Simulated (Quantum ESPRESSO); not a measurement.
# Cu3Pd: zone-centre phonons under several settings

```
CELL_PARAMETERS angstrom
3.69000 0.00000 0.00000
0.00000 3.69000 0.00000
0.00000 0.00000 3.69000
ATOMIC_POSITIONS crystal
Pd 0.00000 0.00000 0.00000
Cu 0.50000 0.50000 0.00000
Cu 0.50000 0.00000 0.50000
Cu 0.00000 0.50000 0.50000
```

All runs used Quantum ESPRESSO 7.5; k mesh 5 × 5 × 5; relaxed cell; no spin polarisation; occupations cold, width 0.272 eV.

```tsv
level	potentials	cutoff (eV)	volume (Å³/atom)	pressure (GPa)	lowest optical mode without the field (cm⁻¹)	highest optical mode without the field (cm⁻¹)
PBEsol	GBRV 1.5 PBEsol	762	12.23	-0.1	152	252
LDA	JTH 2.0 LDA	735	?	0.2	?	?
```

Problem. What stands in the row left open?

Solution. Volume 11.81 Å³/atom; lowest optical mode without the field 156 cm⁻¹; highest optical mode without the field 263 cm⁻¹.

Caveats: the mesh is thin for the phonons of a metal.

For the row left open. Caveat: the k mesh is coarse; the mesh is thin for the phonons of a metal.

The runs don't all hold the same shells in valence.

Wall-clock times: LDA phonon run, 21 min; PBEsol phonon run, 21 min. They ran on one thread of Arm Neoverse V2. This isn't a like-for-like benchmark. The hosts were shared, so the times are rough.
